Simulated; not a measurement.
# Convergence of HgO2 with the plane-wave cutoff

Method: DFT PBE, scalar-relativistic, plane waves, PAW.

```cif
data_structure
_symmetry_space_group_name_H-M 'P 1'
_symmetry_Int_Tables_number 1
_cell_length_a 3.5186
_cell_length_b 3.5031
_cell_length_c 3.5340
_cell_angle_alpha 101.150
_cell_angle_beta 101.478
_cell_angle_gamma 101.335
_cell_volume 40.61
loop_
_atom_site_label
_atom_site_type_symbol
_atom_site_fract_x
_atom_site_fract_y
_atom_site_fract_z
_atom_site_occupancy
Hg1 Hg 0.03901 0.01677 0.98937 1
O1 O 0.50791 0.47516 0.29337 1
O2 O 0.52637 0.53747 0.72321 1
```

```json
{"Γ-centred k-mesh": "8×8×8", "occupation rule": "Gaussian smearing, 0.02 eV", "spin treatment": "unpolarised", "valence charge of the PAW sets": "Hg 20, O 6"}
```

The atoms stay fixed while the plane-wave cutoff is varied. ΔE is the energy extrapolated to zero smearing, less that of the reference run (600 eV). The cell was strained and its atoms displaced at random, so that forces don't vanish. Spin–orbit coupling is left out. Pressure is positive in compression and holds a correction for the finite cutoff (Pulay stress).

| cutoff (eV) | ΔE (meV/atom) | P (GPa) | largest change of a force component (eV/Å) | gap on mesh (eV) | plane waves at Γ |
| --- | --- | --- | --- | --- | --- |
| 200 | 7727 | 23.86 | 4.357 | 0.000 | 255 |
| 250 | 1625 | 12.05 | 1.426 | 0.202 | 365 |
| 300 | 335 | 10.20 | 0.160 | 0.221 | 475 |
| 350 | ? | ? | ? | ? | ? |
| 420 | ? | ? | ? | ? | ? |
| 600 | 0.00 | 10.62 | 0.000 | 0.261 | 1319 |

Task: Fill in the withheld rows.

Result: The withheld rows:

```tsv
cutoff (eV)	ΔE (meV/atom)	P (GPa)	largest change of a force component (eV/Å)	gap on mesh (eV)	plane waves at Γ
350	64.3	10.59	0.018	0.250	593
420	5.54	10.62	0.001	0.259	779
```

Cost: 6 timed runs behind this (PBE single point; inputs of 3 atoms) needed 3.2 to 13 s of wall time each (median 5.6 s), on 2 threads (processor not recorded). The program was a development build.
